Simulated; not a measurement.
# Na2MgC2O6: a short molecular-dynamics run

What does Na2MgC2O6 do over 60 steps of 1 fs under a Langevin thermostat at 900 K? The cell is a database structure of 11 atoms, taken as it stands, without a relaxation.

Program: an electronic-structure code. Level of theory: DFT PBE, plane waves, PAW, scalar-relativistic, no spin polarisation. These are calculated values, not measurements.

## Step 1: The structure to begin with

The cell holds 11 atoms (C2MgNa2O6): a = 4.979 Å, b = 4.979 Å, c = 6.215 Å, α = 113.61°, β = 113.61°, γ = 60.00°.

Structure file:

```
CELL_PARAMETERS angstrom
2.48926 4.31152 0.00000
-2.48926 4.31152 0.00000
0.00000 -2.87434 5.50998
ATOMIC_POSITIONS crystal
Na 0.20144 0.20144 0.60432
Na 0.79856 0.79856 0.39568
Mg 0.00000 0.00000 0.00000
C 0.59049 0.59049 0.77147
C 0.40951 0.40951 0.22853
O 0.79945 0.29894 0.76823
O 0.66984 0.79945 0.76823
O 0.29894 0.66984 0.76823
O 0.20055 0.70106 0.23177
O 0.33016 0.20055 0.23177
O 0.70106 0.33016 0.23177
```

## Step 2: Molecular dynamics

File input.yaml:

```yaml
crystal:
  lattice:
    - [2.48925654, 4.3115188, -1.3e-06]
    - [-2.48925654, 4.3115188, -1.3e-06]
    - [0.0, -2.8743442, 5.50998487]
  atoms:
    - { symbol: Na, position: [0.20144, 0.20144, 0.60432] }
    - { symbol: Na, position: [0.79856, 0.79856, 0.39568] }
    - { symbol: Mg, position: [0.0, 0.0, 0.0] }
    - { symbol: C, position: [0.59049, 0.59049, 0.77147] }
    - { symbol: C, position: [0.40951, 0.40951, 0.22853] }
    - { symbol: O, position: [0.79945, 0.29894, 0.76823] }
    - { symbol: O, position: [0.66984, 0.79945, 0.76823] }
    - { symbol: O, position: [0.29894, 0.66984, 0.76823] }
    - { symbol: O, position: [0.20055, 0.70106, 0.23177] }
    - { symbol: O, position: [0.33016, 0.20055, 0.23177] }
    - { symbol: O, position: [0.70106, 0.33016, 0.23177] }
kpoints:
  mp_grid: { grid: [4, 4, 3] }
magnetization:
  spin_polarized: false
scf:
  occupations: { method: fermi_dirac, width: 0.1 }
  initial_density: { chi_scale: 0.0 }
  mixing: { algorithm: broyden, beta: 0.9, ndim: 16 }
hamiltonian:
  pseudopotentials: { kind: paw }
  xc: pbe
basis:
  ecutwfc: 420
md:
  timestep: 1.0
  n_steps: 60
  ensemble: nvt_langevin
  temperature: 900.0
  initial_velocities: maxwell_boltzmann
  seed: 234620
```

Started as:

```sh
$ dft run input.yaml --threads 2 --pin off --max-ram 2560MiB --backend cpu --events-out ev --progress --plain --runs-dir out
```

The program printed:

```text
Warning: md: disabling space-group detection — thermal motion breaks the input geometry's symmetry, so no spatial operation reduces the k-mesh or symmetrises the density; time reversal is kept, so that k and −k are solved as one point where they differ and the mesh holds both, and exact exchange and, on two spinor components, a DFT+U term hold to it where the run has them: on two components no moment then forms, and a state that bears one, which a typed moment (crystal.atoms[].spin; refused beside efield: under a hybrid functional) reaches, can lie lower, under hf by electronvolts; crystal.symmetry.detect: false (a key that needs symmetry detection or time reversal refuses this as the deck is read) with time_reversal: false beside it drops time reversal too
Warning: RAYON_NUM_THREADS=2 ignored (pool sized by the plan → 2); use --threads N
Engine: dft, x86_64-unknown-linux-gnu
Pseudopotentials: kind: paw
Pseudopotential: Na, paw, valence charge 9, recommended cutoff 420 eV (normal), Na.paw
Pseudopotential: Mg, paw, valence charge 10, recommended cutoff 420 eV (normal), Mg.paw
Pseudopotential: C, paw, valence charge 4, recommended cutoff 420 eV (normal), C.paw
Pseudopotential: O, paw, valence charge 6, recommended cutoff 420 eV (normal), O.paw
Functional definition: PBE
  parameter kappa = 0.804
  parameter beta = 0.06672455060314922
  exchange = pbe_x(kappa = kappa, mu = beta*pi^2/3)
  correlation = pbe_c(beta = beta)
Crystal: 11 atoms, lattice volume = 118.272 Å³
Basis set: ecut = 420 eV, 2311 PW (Γ), exchange–correlation on 72×72×90 points (8 copies of the dense FFT grid, shifted against one another)
Bands: 47, of which v1, the nominal top of the filled ones, is band 36 counted from 1 (35 counted from 0)
Symmetry: 1 space group operations
k-points: 26 of 48 (time reversal used)
Non-local potential: Na, projectors of the file, l = 0: 3, l = 1: 2, l = 2: 1
Non-local potential: Mg, projectors of the file, l = 0: 3, l = 1: 2, l = 2: 1
Non-local potential: C, projectors of the file, l = 0: 2, l = 1: 2, l = 2: 1
Non-local potential: O, projectors of the file, l = 0: 2, l = 1: 2, l = 2: 1
PAW form: soft (Blöchl's): semilocal exchange-correlation on the pseudo side does not see the compensation charge
PAW one-centre angular grid: Na, 110 points (default); XC on 64 Gauss nodes
PAW one-centre angular grid: Mg, 110 points (default); XC on 64 Gauss nodes
PAW one-centre angular grid: C, 110 points (default); XC on 64 Gauss nodes
PAW one-centre angular grid: O, 110 points (default); XC on 64 Gauss nodes
Initial density: superposition of atomic densities (chi_scale 0, normalization cell)
Initial wavefunctions: pseudopotential atomic-orbital guess
Functional: x = pbe(κ = 0.804, μ = 0.2195149727645171), c = pbe(β = 0.06672455060314922)
SCF iter   1: F=—  HF=-8815.574817 eV  |F-HF|=—  |Δ(HF+E_count)|=         —  Δρ=1.47e-1  dr2=2.22e1  ethr=3.10e-3  ⟨swp⟩=5.9  Hψ=4958  notcnv=0  defer=25
preconditioner: auto → none  [insulator: Δε(μ)=6.702 eV  Ē_g=20.582 eV  σ=0.100 eV  W_gap=1.00  n_scr=28 (ndim 16)  ℏωp=26.4 eV  f_vac=0.000  D(μ)=0.00/eV (n_scr^D=0)  ε∞_Penn≈2.7]
SCF iter   2: F=—  HF=-8823.268644 eV  |F-HF|=—  |Δ(HF+E_count)|=    7.69e0  Δρ=2.38e-1  dr2=4.82e1  ethr=3.10e-3  ⟨swp⟩=5.2  Hψ=3949  notcnv=0  defer=123  κ⁻¹=1.0e0(r=1)
SCF iter   3: F=—  HF=-8809.139251 eV  |F-HF|=—  |Δ(HF+E_count)|=    1.41e1  Δρ=1.92e-2  dr2=5.51e-1  ethr=3.10e-3  ⟨swp⟩=4.0  Hψ=3166  notcnv=0  defer=108  κ⁻¹=8.1e-3(r=2)
SCF iter   4: F=—  HF=-8809.014675 eV  |F-HF|=—  |Δ(HF+E_count)|=   1.25e-1  Δρ=6.60e-3  dr2=9.76e-2  ethr=7.66e-4  ⟨swp⟩=3.0  Hψ=2295  notcnv=0  defer=103  κ⁻¹=1.3e-3(r=3)
automatic band count: iteration 4 solves 46 bands in place of 47: the levels show a gap, and the empty bands left out lie too high to hold charge; the band table lists the bands solved (type scf.n_extra_bands for more)
SCF iter   5: F=—  HF=-8808.981950 eV  |F-HF|=—  |Δ(HF+E_count)|=   3.27e-2  Δρ=7.57e-4  dr2=7.57e-4  ethr=1.36e-4  ⟨swp⟩=2.0  Hψ=1730  notcnv=0  defer=77  κ⁻¹=4.6e-5(r=4)
automatic band count: iteration 5 solves 45 bands in place of 46: the levels show a gap, and the empty bands left out lie too high to hold charge; the band table lists the bands solved (type scf.n_extra_bands for more)
SCF iter   6: F=—  HF=-8808.981600 eV  |F-HF|=—  |Δ(HF+E_count)|=   3.50e-4  Δρ=1.80e-4  dr2=5.96e-5  ethr=1.05e-6  ⟨swp⟩=2.0  Hψ=1870  notcnv=0  defer=77  κ⁻¹=1.7e-6(r=5)
SCF iter   7: F=—  HF=-8808.981579 eV  |F-HF|=—  |Δ(HF+E_count)|=   2.06e-5  Δρ=5.34e-5  dr2=5.77e-6  ethr=8.28e-8  ⟨swp⟩=2.0  Hψ=1826  notcnv=0  defer=77  κ⁻¹=1.2e-7(r=6)
SCF iter   8: F=—  HF=-8808.981580 eV  |F-HF|=—  |Δ(HF+E_count)|=   1.14e-6  Δρ=2.68e-5  dr2=6.66e-7  ethr=8.02e-9  ⟨swp⟩=2.0  Hψ=1651  notcnv=0  defer=77  κ⁻¹=9.1e-9(r=7)
SCF iter   9: F=—  HF=-8808.981580 eV  |F-HF|=—  |Δ(HF+E_count)|=   1.32e-7  Δρ=1.49e-5  dr2=2.23e-7  ethr=9.24e-10  ⟨swp⟩=2.0  Hψ=1873  notcnv=0  defer=77  κ⁻¹=1.4e-9(r=8)
SCF iter  10: F=-8808.981580 eV  HF=-8808.981580 eV  |F-HF|=6.09e-9  |Δ(HF+E_count)|=   4.94e-8  Δρ=2.82e-6  dr2=5.38e-9  ethr=1.53e-11  ⟨swp⟩=3.6  Hψ=4890  notcnv=0
SCF 1 converged in 10 iterations: F = -8808.981580 eV  dr2 = 5.38e-9
md step     0: t =     0.00 fs  T =   818.2 K  F+E_penalty+E_count = -8808.98158003 eV  E_kin = 1.163340 eV  (10 SCF iters)
Initial density: handed on by an earlier stage of this run
Initial wavefunctions: those handed on with the density
iter 1 solved again at ethr=1.32e-5 eV; its pass at ethr=3.10e-3 eV (dr2=9.47e-3 eV) is discarded
SCF iter   1: F=—  HF=-8808.968853 eV  |F-HF|=—  |Δ(HF+E_count)|=         —  Δρ=3.74e-3  dr2=9.00e-3  ethr=1.32e-5  ⟨swp⟩=2.0  Hψ=5605  notcnv=0
automatic band count: iteration 1 solves 42 bands in place of 47: the levels show a gap, and the empty bands left out lie too high to hold charge; the band table lists the bands solved (type scf.n_extra_bands for more)
preconditioner: auto → none  [insulator: Δε(μ)=4.451 eV  Ē_g=18.017 eV  σ=0.100 eV  W_gap=1.00  n_scr=28 (ndim 16)  ℏωp=26.4 eV  f_vac=0.060  D(μ)=0.00/eV (n_scr^D=0)  ε∞_Penn≈3.2]
SCF iter   2: F=—  HF=-8808.967894 eV  |F-HF|=—  |Δ(HF+E_count)|=   9.58e-4  Δρ=1.87e-3  dr2=5.16e-3  ethr=1.25e-5  ⟨swp⟩=2.0  Hψ=1684  notcnv=0  κ⁻¹=1.0e0(r=1)
SCF iter   3: F=—  HF=-8808.966593 eV  |F-HF|=—  |Δ(HF+E_count)|=   1.30e-3  Δρ=1.24e-3  dr2=1.64e-3  ethr=7.16e-6  ⟨swp⟩=2.0  Hψ=1676  notcnv=0  κ⁻¹=9.3e-2(r=2)
SCF iter   4: F=—  HF=-8808.966200 eV  |F-HF|=—  |Δ(HF+E_count)|=   3.94e-4  Δρ=4.33e-4  dr2=2.06e-4  ethr=2.27e-6  ⟨swp⟩=2.0  Hψ=1657  notcnv=0  κ⁻¹=9.8e-3(r=3)
SCF iter   5: F=—  HF=-8808.966144 eV  |F-HF|=—  |Δ(HF+E_count)|=   5.54e-5  Δρ=8.12e-5  dr2=8.81e-6  ethr=2.86e-7  ⟨swp⟩=2.0  Hψ=1616  notcnv=0  κ⁻¹=7.5e-4(r=4)
SCF iter   6: F=—  HF=-8808.966138 eV  |F-HF|=—  |Δ(HF+E_count)|=   5.93e-6  Δρ=4.01e-5  dr2=1.53e-6  ethr=1.22e-8  ⟨swp⟩=2.0  Hψ=1872  notcnv=0  κ⁻¹=1.1e-4(r=5)
SCF iter   7: F=—  HF=-8808.966138 eV  |F-HF|=—  |Δ(HF+E_count)|=   4.23e-7  Δρ=8.03e-6  dr2=5.93e-8  ethr=2.12e-9  ⟨swp⟩=2.0  Hψ=1872  notcnv=0  κ⁻¹=5.4e-6(r=6)
SCF iter   8: F=-8808.966138 eV  HF=-8808.966138 eV  |F-HF|=8.01e-9  |Δ(HF+E_count)|=   1.56e-8  Δρ=2.89e-6  dr2=8.81e-9  ethr=1.53e-11  ⟨swp⟩=5.0  Hψ=4312  notcnv=0
SCF 2 converged in 8 iterations: F = -8808.966138 eV  dr2 = 8.81e-9
md step     1: t =     1.00 fs  T =   886.5 K  F+E_penalty+E_count = -8808.96613777 eV  E_kin = 1.260524 eV  (8 SCF iters)
iter 1 solved again at ethr=1.20e-5 eV; its pass at ethr=3.10e-3 eV (dr2=8.64e-3 eV) is discarded
SCF iter   1: F=—  HF=-8808.922856 eV  |F-HF|=—  |Δ(HF+E_count)|=         —  Δρ=3.61e-3  dr2=8.18e-3  ethr=1.20e-5  ⟨swp⟩=2.0  Hψ=5605  notcnv=0
automatic band count: iteration 1 solves 42 bands in place of 47: the levels show a gap, and the empty bands left out lie too high to hold charge; the band table lists the bands solved (type scf.n_extra_bands for more)
preconditioner: auto → none  [insulator: Δε(μ)=4.398 eV  Ē_g=17.995 eV  σ=0.100 eV  W_gap=1.00  n_scr=28 (ndim 16)  ℏωp=26.4 eV  f_vac=0.059  D(μ)=0.00/eV (n_scr^D=0)  ε∞_Penn≈3.2]
SCF iter   2: F=—  HF=-8808.922070 eV  |F-HF|=—  |Δ(HF+E_count)|=   7.86e-4  Δρ=1.83e-3  dr2=4.77e-3  ethr=1.14e-5  ⟨swp⟩=2.1  Hψ=1694  notcnv=0  κ⁻¹=1.0e0(r=1)
```

## Step 3: The log goes on

Output, continued:

```text
SCF iter   3: F=—  HF=-8808.920855 eV  |F-HF|=—  |Δ(HF+E_count)|=   1.22e-3  Δρ=1.18e-3  dr2=1.49e-3  ethr=6.62e-6  ⟨swp⟩=2.0  Hψ=1674  notcnv=0  κ⁻¹=9.1e-2(r=2)
SCF iter   4: F=—  HF=-8808.920502 eV  |F-HF|=—  |Δ(HF+E_count)|=   3.53e-4  Δρ=4.20e-4  dr2=1.93e-4  ethr=2.07e-6  ⟨swp⟩=2.0  Hψ=1641  notcnv=0  κ⁻¹=9.9e-3(r=3)
SCF iter   5: F=—  HF=-8808.920450 eV  |F-HF|=—  |Δ(HF+E_count)|=   5.11e-5  Δρ=7.94e-5  dr2=8.26e-6  ethr=2.68e-7  ⟨swp⟩=2.0  Hψ=1617  notcnv=0  κ⁻¹=7.7e-4(r=4)
SCF iter   6: F=—  HF=-8808.920450 eV  |F-HF|=—  |Δ(HF+E_count)|=   5.75e-7  Δρ=3.90e-5  dr2=1.45e-6  ethr=1.15e-8  ⟨swp⟩=2.0  Hψ=1872  notcnv=0  κ⁻¹=1.1e-4(r=5)
SCF iter   7: F=—  HF=-8808.920449 eV  |F-HF|=—  |Δ(HF+E_count)|=   3.98e-7  Δρ=8.31e-6  dr2=6.52e-8  ethr=2.02e-9  ⟨swp⟩=2.0  Hψ=1872  notcnv=0  κ⁻¹=5.8e-6(r=6)
SCF iter   8: F=—  HF=-8808.920449 eV  |F-HF|=—  |Δ(HF+E_count)|=   1.46e-8  Δρ=4.13e-6  dr2=1.75e-8  ethr=1.53e-11  ⟨swp⟩=5.0  Hψ=4384  notcnv=0  κ⁻¹=1.1e-6(r=7)
SCF iter   9: F=-8808.920449 eV  HF=-8808.920449 eV  |F-HF|=1.07e-9  |Δ(HF+E_count)|=   4.30e-9  Δρ=1.05e-6  dr2=1.19e-9  ethr=1.53e-11  ⟨swp⟩=5.0  Hψ=3944  notcnv=0
SCF 3 converged in 9 iterations: F = -8808.920449 eV  dr2 = 1.19e-9
md step     2: t =     2.00 fs  T =   793.1 K  F+E_penalty+E_count = -8808.92044939 eV  E_kin = 1.127657 eV  (9 SCF iters)
[... from here on, the SCF cycles and remarks between the steps are left out ...]
md step     3: t =     3.00 fs  T =   707.7 K  F+E_penalty+E_count = -8808.85265917 eV  E_kin = 1.006240 eV  (9 SCF iters)
md step     4: t =     4.00 fs  T =   670.0 K  F+E_penalty+E_count = -8808.76918319 eV  E_kin = 0.952589 eV  (9 SCF iters)
md step     5: t =     5.00 fs  T =   663.2 K  F+E_penalty+E_count = -8808.67946594 eV  E_kin = 0.942923 eV  (7 SCF iters)
md step     6: t =     6.00 fs  T =   618.1 K  F+E_penalty+E_count = -8808.59815883 eV  E_kin = 0.878871 eV  (6 SCF iters)
md step     7: t =     7.00 fs  T =   566.0 K  F+E_penalty+E_count = -8808.52720405 eV  E_kin = 0.804771 eV  (6 SCF iters)
md step     8: t =     8.00 fs  T =   456.6 K  F+E_penalty+E_count = -8808.46191144 eV  E_kin = 0.649155 eV  (6 SCF iters)
md step     9: t =     9.00 fs  T =   461.9 K  F+E_penalty+E_count = -8808.40638688 eV  E_kin = 0.656772 eV  (7 SCF iters)
md step    10: t =    10.00 fs  T =   413.8 K  F+E_penalty+E_count = -8808.36944934 eV  E_kin = 0.588295 eV  (9 SCF iters)
md step    11: t =    11.00 fs  T =   429.4 K  F+E_penalty+E_count = -8808.35572674 eV  E_kin = 0.610605 eV  (7 SCF iters)
md step    12: t =    12.00 fs  T =   419.2 K  F+E_penalty+E_count = -8808.36096600 eV  E_kin = 0.596039 eV  (7 SCF iters)
md step    13: t =    13.00 fs  T =   428.3 K  F+E_penalty+E_count = -8808.38077998 eV  E_kin = 0.609047 eV  (7 SCF iters)
md step    14: t =    14.00 fs  T =   472.9 K  F+E_penalty+E_count = -8808.41391519 eV  E_kin = 0.672368 eV  (7 SCF iters)
md step    15: t =    15.00 fs  T =   529.3 K  F+E_penalty+E_count = -8808.45379354 eV  E_kin = 0.752643 eV  (6 SCF iters)
md step    16: t =    16.00 fs  T =   573.8 K  F+E_penalty+E_count = -8808.48829234 eV  E_kin = 0.815915 eV  (6 SCF iters)
md step    17: t =    17.00 fs  T =   508.6 K  F+E_penalty+E_count = -8808.50861755 eV  E_kin = 0.723108 eV  (7 SCF iters)
md step    18: t =    18.00 fs  T =   466.5 K  F+E_penalty+E_count = -8808.51657933 eV  E_kin = 0.663298 eV  (6 SCF iters)
md step    19: t =    19.00 fs  T =   470.2 K  F+E_penalty+E_count = -8808.51379128 eV  E_kin = 0.668619 eV  (6 SCF iters)
md step    20: t =    20.00 fs  T =   440.8 K  F+E_penalty+E_count = -8808.50460689 eV  E_kin = 0.626805 eV  (8 SCF iters)
md step    21: t =    21.00 fs  T =   478.2 K  F+E_penalty+E_count = -8808.48479218 eV  E_kin = 0.679943 eV  (6 SCF iters)
md step    22: t =    22.00 fs  T =   420.1 K  F+E_penalty+E_count = -8808.45699801 eV  E_kin = 0.597285 eV  (6 SCF iters)
md step    23: t =    23.00 fs  T =   467.1 K  F+E_penalty+E_count = -8808.42988182 eV  E_kin = 0.664199 eV  (7 SCF iters)
md step    24: t =    24.00 fs  T =   486.9 K  F+E_penalty+E_count = -8808.40090084 eV  E_kin = 0.692294 eV  (7 SCF iters)
md step    25: t =    25.00 fs  T =   482.3 K  F+E_penalty+E_count = -8808.36758596 eV  E_kin = 0.685695 eV  (6 SCF iters)
md step    26: t =    26.00 fs  T =   404.4 K  F+E_penalty+E_count = -8808.32883078 eV  E_kin = 0.574955 eV  (7 SCF iters)
md step    27: t =    27.00 fs  T =   392.3 K  F+E_penalty+E_count = -8808.28564773 eV  E_kin = 0.557839 eV  (7 SCF iters)
md step    28: t =    28.00 fs  T =   398.6 K  F+E_penalty+E_count = -8808.23967131 eV  E_kin = 0.566720 eV  (6 SCF iters)
md step    29: t =    29.00 fs  T =   373.5 K  F+E_penalty+E_count = -8808.19938497 eV  E_kin = 0.531067 eV  (6 SCF iters)
md step    30: t =    30.00 fs  T =   355.5 K  F+E_penalty+E_count = -8808.16724820 eV  E_kin = 0.505537 eV  (8 SCF iters)
md step    31: t =    31.00 fs  T =   373.5 K  F+E_penalty+E_count = -8808.15131089 eV  E_kin = 0.531123 eV  (7 SCF iters)
md step    32: t =    32.00 fs  T =   373.4 K  F+E_penalty+E_count = -8808.15553382 eV  E_kin = 0.530929 eV  (6 SCF iters)
md step    33: t =    33.00 fs  T =   408.8 K  F+E_penalty+E_count = -8808.17035726 eV  E_kin = 0.581243 eV  (7 SCF iters)
md step    34: t =    34.00 fs  T =   433.4 K  F+E_penalty+E_count = -8808.19745105 eV  E_kin = 0.616205 eV  (6 SCF iters)
md step    35: t =    35.00 fs  T =   433.6 K  F+E_penalty+E_count = -8808.23741363 eV  E_kin = 0.616522 eV  (7 SCF iters)
md step    36: t =    36.00 fs  T =   480.4 K  F+E_penalty+E_count = -8808.28379997 eV  E_kin = 0.683117 eV  (7 SCF iters)
md step    37: t =    37.00 fs  T =   413.3 K  F+E_penalty+E_count = -8808.32492814 eV  E_kin = 0.587600 eV  (6 SCF iters)
md step    38: t =    38.00 fs  T =   429.4 K  F+E_penalty+E_count = -8808.35227758 eV  E_kin = 0.610523 eV  (6 SCF iters)
md step    39: t =    39.00 fs  T =   432.9 K  F+E_penalty+E_count = -8808.36327050 eV  E_kin = 0.615512 eV  (6 SCF iters)
md step    40: t =    40.00 fs  T =   414.3 K  F+E_penalty+E_count = -8808.35524432 eV  E_kin = 0.589049 eV  (8 SCF iters)
md step    41: t =    41.00 fs  T =   443.6 K  F+E_penalty+E_count = -8808.33842469 eV  E_kin = 0.630803 eV  (7 SCF iters)
md step    42: t =    42.00 fs  T =   448.3 K  F+E_penalty+E_count = -8808.31880372 eV  E_kin = 0.637356 eV  (7 SCF iters)
md step    43: t =    43.00 fs  T =   452.8 K  F+E_penalty+E_count = -8808.30220572 eV  E_kin = 0.643822 eV  (7 SCF iters)
md step    44: t =    44.00 fs  T =   418.5 K  F+E_penalty+E_count = -8808.30690653 eV  E_kin = 0.594982 eV  (7 SCF iters)
md step    45: t =    45.00 fs  T =   458.8 K  F+E_penalty+E_count = -8808.33432637 eV  E_kin = 0.652382 eV  (7 SCF iters)
md step    46: t =    46.00 fs  T =   521.2 K  F+E_penalty+E_count = -8808.37874498 eV  E_kin = 0.741052 eV  (6 SCF iters)
md step    47: t =    47.00 fs  T =   587.6 K  F+E_penalty+E_count = -8808.43550595 eV  E_kin = 0.835464 eV  (7 SCF iters)
md step    48: t =    48.00 fs  T =   623.5 K  F+E_penalty+E_count = -8808.48256227 eV  E_kin = 0.886575 eV  (7 SCF iters)
md step    49: t =    49.00 fs  T =   602.0 K  F+E_penalty+E_count = -8808.50547822 eV  E_kin = 0.855905 eV  (6 SCF iters)
md step    50: t =    50.00 fs  T =   581.7 K  F+E_penalty+E_count = -8808.49906003 eV  E_kin = 0.827032 eV  (9 SCF iters)
md step    51: t =    51.00 fs  T =   539.0 K  F+E_penalty+E_count = -8808.46699916 eV  E_kin = 0.766403 eV  (7 SCF iters)
md step    52: t =    52.00 fs  T =   518.1 K  F+E_penalty+E_count = -8808.41502978 eV  E_kin = 0.736631 eV  (6 SCF iters)
md step    53: t =    53.00 fs  T =   525.4 K  F+E_penalty+E_count = -8808.35482202 eV  E_kin = 0.747034 eV  (6 SCF iters)
md step    54: t =    54.00 fs  T =   458.7 K  F+E_penalty+E_count = -8808.30702229 eV  E_kin = 0.652262 eV  (6 SCF iters)
md step    55: t =    55.00 fs  T =   447.2 K  F+E_penalty+E_count = -8808.28146134 eV  E_kin = 0.635882 eV  (6 SCF iters)
md step    56: t =    56.00 fs  T =   459.3 K  F+E_penalty+E_count = -8808.27386784 eV  E_kin = 0.653003 eV  (6 SCF iters)
md step    57: t =    57.00 fs  T =   493.8 K  F+E_penalty+E_count = -8808.27550390 eV  E_kin = 0.702062 eV  (7 SCF iters)
md step    58: t =    58.00 fs  T =   524.6 K  F+E_penalty+E_count = -8808.27654478 eV  E_kin = 0.745968 eV  (7 SCF iters)
md step    59: t =    59.00 fs  T =   468.0 K  F+E_penalty+E_count = -8808.27885642 eV  E_kin = 0.665498 eV  (7 SCF iters)
iter 1 solved again at ethr=8.41e-6 eV; its pass at ethr=3.10e-3 eV (dr2=6.06e-3 eV) is discarded
SCF iter   1: F=—  HF=-8808.287857 eV  |F-HF|=—  |Δ(HF+E_count)|=         —  Δρ=3.05e-3  dr2=5.73e-3  ethr=8.41e-6  ⟨swp⟩=2.0  Hψ=5871  notcnv=0
automatic band count: iteration 1 solves 43 bands in place of 47: the levels show a gap, and the empty bands left out lie too high to hold charge; the band table lists the bands solved (type scf.n_extra_bands for more)
preconditioner: auto → none  [insulator: Δε(μ)=4.421 eV  Ē_g=18.346 eV  σ=0.100 eV  W_gap=1.00  n_scr=28 (ndim 16)  ℏωp=26.4 eV  f_vac=0.069  D(μ)=0.00/eV (n_scr^D=0)  ε∞_Penn≈3.1]
SCF iter   2: F=—  HF=-8808.287448 eV  |F-HF|=—  |Δ(HF+E_count)|=   4.09e-4  Δρ=1.85e-3  dr2=4.25e-3  ethr=7.96e-6  ⟨swp⟩=2.0  Hψ=1898  notcnv=0  κ⁻¹=1.0e0(r=1)
SCF iter   3: F=—  HF=-8808.286677 eV  |F-HF|=—  |Δ(HF+E_count)|=   7.71e-4  Δρ=1.36e-3  dr2=1.86e-3  ethr=5.90e-6  ⟨swp⟩=2.0  Hψ=1690  notcnv=0  κ⁻¹=1.1e-1(r=2)
SCF iter   4: F=—  HF=-8808.286232 eV  |F-HF|=—  |Δ(HF+E_count)|=   4.45e-4  Δρ=3.11e-4  dr2=1.21e-4  ethr=2.59e-6  ⟨swp⟩=2.0  Hψ=1648  notcnv=0  κ⁻¹=9.0e-3(r=3)
SCF iter   5: F=—  HF=-8808.286198 eV  |F-HF|=—  |Δ(HF+E_count)|=   3.37e-5  Δρ=5.97e-5  dr2=4.04e-6  ethr=1.68e-7  ⟨swp⟩=2.0  Hψ=1598  notcnv=0  κ⁻¹=5.6e-4(r=4)
SCF iter   6: F=—  HF=-8808.286194 eV  |F-HF|=—  |Δ(HF+E_count)|=   4.01e-6  Δρ=4.02e-5  dr2=1.60e-6  ethr=5.62e-9  ⟨swp⟩=2.0  Hψ=1872  notcnv=0  κ⁻¹=1.2e-4(r=5)
SCF iter   7: F=—  HF=-8808.286194 eV  |F-HF|=—  |Δ(HF+E_count)|=   4.07e-7  Δρ=9.22e-6  dr2=8.80e-8  ethr=2.22e-9  ⟨swp⟩=2.0  Hψ=1672  notcnv=0  κ⁻¹=6.7e-6(r=6)
SCF iter   8: F=—  HF=-8808.286194 eV  |F-HF|=—  |Δ(HF+E_count)|=   1.90e-8  Δρ=4.51e-6  dr2=1.95e-8  ethr=1.22e-10  ⟨swp⟩=2.0  Hψ=1706  notcnv=0  κ⁻¹=1.4e-6(r=7)
SCF iter   9: F=-8808.286194 eV  HF=-8808.286194 eV  |F-HF|=3.91e-10  |Δ(HF+E_count)|=   5.30e-9  Δρ=6.54e-7  dr2=4.67e-10  ethr=1.53e-11  ⟨swp⟩=4.5  Hψ=3801  notcnv=0
SCF 61 converged in 9 iterations: F = -8808.286194 eV  dr2 = 4.67e-10
md step    60: t =    60.00 fs  T =   430.8 K  F+E_penalty+E_count = -8808.28619371 eV  E_kin = 0.612595 eV  (9 SCF iters)
SCF converged after 9 iterations
Stability not checked: this state was not tested for a lower state beside it, because the mixer in use, unlike msr1, does not test its closes by its own steps (another_mixer; see scf.mixing.algorithm and scf.lower_state_search)
Free energy (F): -8808.286194 eV
Harris-Foulkes:  -8808.286194 eV  (|F-HF|=3.91e-10)
Internal energy: -8808.286194 eV  (E = F + TS)
E sigma→0 (E₀):  -8808.286194 eV
Fermi energy:    6.679556 eV
--- Per-component energies (eV) ---
  E_band       = -901.700301
  E_kinetic    = 1560.818856
  E_local      = -6463.481901  (includes V_loc(G=0)·N_el)
  E_nonlocal   = 669.159771
  E_hartree    = 2246.522606
  E_xc         = -646.432661
  E_vxc        = -822.261548  (∫ρ·V_xc dr)
  E_paw        = -1968.870034  (= ΣΔE_a)
  E_vpaw       = -338.995270  (= ΣTr[D̂ρ^β])
  E_aug_tail   = 0.014949  (compensation charges beyond the density's cutoff)
  E_ewald      = -4206.017781
  E_smearing   = -0.000000  (= −TS)
  E_closure    = -0.000000  (closes the sum)
  Σ components = -8808.286194   (vs F -8808.286194, Δ=0.00e0)
--- Forces (eV/Å), atoms counted from 1 ---
  atom   1  Na     0.17576764    -0.32204158     0.26157864
  atom   2  Na    -0.27018595    -0.73341439     0.41395454
  atom   3  Mg    -0.21010707     0.43772704     0.03519435
  atom   4  C     -0.40138855    -1.04014797     0.49267841
  atom   5  C     -1.06704235     1.88968475     1.28207699
  atom   6  O      1.10547454    -0.68394404     0.12862418
  atom   7  O     -1.42829758     0.10811811     0.56114887
  atom   8  O      0.80522412     1.80492448    -0.61527633
  atom   9  O     -2.22980590     1.19455659    -0.92166818
  atom  10  O      1.86441646    -1.73549127    -0.61936338
  atom  11  O      1.65594733    -0.91997244    -1.01894344
  max |Σ_I F_I| component: 4.64e-6 eV/Å
--- MD trajectory: 60 steps, t = 0.0 → 60.0 fs ---
  final state: T = 430.8 K   F+E_penalty+E_count = -8808.28619371 eV   E_kin = 0.612595 eV
```

Run time: 2.2 min. Hardware: 2 threads of an x86-64 CPU, shared host; peak memory 0.51 GiB.

[end of part 1 of 2]
